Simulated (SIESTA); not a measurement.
The system is MnAu.

```xyz
2
Lattice="3.1887 0.0000 0.0000 0.0000 3.1887 0.0000 0.0000 0.0000 3.3099" Properties=species:S:1:pos:R:3 pbc="T T T"
Au    0.0000    0.0000    0.0000
Mn    1.5944    1.5944    1.6549
```

The cell comes from a database or a generator and needn't be the stable form of this composition.

Base run:

```yaml
Program: SIESTA 5.4.2
Functional: PBE
Potentials_or_basis: PseudoDojo 0.4 standard (PBE files)
Basis: DZP (energy shift 0.003 Ry; two zetas on semicore shells)
Grid_cutoff: 800 Ry
Energy_shift: 0.003 Ry
k_mesh: 8 × 8 × 8
Occupations: fermi-dirac, width 0.05 eV
Spin: collinear spin, ferromagnetic start
Starting_moments: "[0.0, 4.0] μB"
Fixed_moment: 5 μB
```

Its results: pressure 5.5 GPa; site moments Au +0.10; Mn +4.90 μB.

**Question.** The run is repeated on the same cell with these changes: fixed moment from 5 μB to 4 μB. What comes out?

**Answer.** Pressure -1.5 GPa; site moments Au -0.28; Mn +4.28 μB.

Caveats: short orbitals over semicore shells can move pressures by several GPa; the basis of atomic orbitals isn't converged, which shifts pressures, moduli and gaps; the total moment is fixed, so each spin has its own Fermi level.

Timing: of two timed runs behind this (PBE single point; inputs of 2 atoms), the shorter needed 1.9 min of wall time and the longer 2.5 min, on one thread of Intel Xeon Platinum 8488C (Sapphire Rapids). Launch command: `siesta MnAu.fdf > MnAu.out 2>&1`. The hosts were shared, so the times are rough.
